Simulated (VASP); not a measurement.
**C: single point with PBEsol**

The system is C.

```xyz
2
Lattice="0.0000 1.7233 1.7233 1.7233 0.0000 1.7233 1.7233 1.7233 0.0000" Properties=species:S:1:pos:R:3 pbc="T T T"
C     0.0000    0.0000    0.0000
C     0.8616    0.8616    0.8616
```

This isn't the form of C at room conditions, which is graphite.

The cell isn't the ideal one: a relaxed cell with its volume scaled by 0.91.

```
Program                : VASP 6.6.1
Task                   : single point
Functional             : PBEsol
Potentials or basis    : VASP PAW PBE potentials, release 64 (C)
Cutoff                 : 520 eV
k mesh                 : 14 × 14 × 14
Occupations            : gaussian, width 0.02 eV
Spin                   : no spin polarisation
Further INCAR settings : ALGO = Fast; EDIFF = 1e-07
```

```json
{"Pressure": "50.5 GPa", "Band gap on the k mesh": "4.24 eV, indirect (least direct gap 5.82 eV)"}
```

Levels at points of the mesh, in eV from the valence-band top:
| k point | band 1 | band 2 | band 3 | band 4 | band 5 | band 6 | band 7 | band 8 |
| --- | --- | --- | --- | --- | --- | --- | --- | --- |
| (0.00, 0.00, 0.00) | -22.95 | 0.00 | 0.00 | 0.00 | 5.82 | 5.82 | 5.82 | 15.79 |
| (0.50, 0.00, 0.00) | -16.50 | -14.66 | -3.09 | -3.09 | 8.81 | 8.81 | 10.28 | 16.39 |
| (0.50, 0.50, 0.00) | -13.54 | -13.54 | -6.99 | -6.99 | 4.81 | 4.81 | 18.41 | 18.41 |

Wall time 7.7 s on 1 thread of Intel(R) Xeon(R) Platinum 8375C CPU @ 2.90GHz (Ice Lake) (shared host), peak memory 0.11 GiB.

Caveat: the pressure on the cell as given is tens of GPa; the PAW data sets were made with another functional, which shifts forces and pressure a little. A k mesh can miss the band edges.
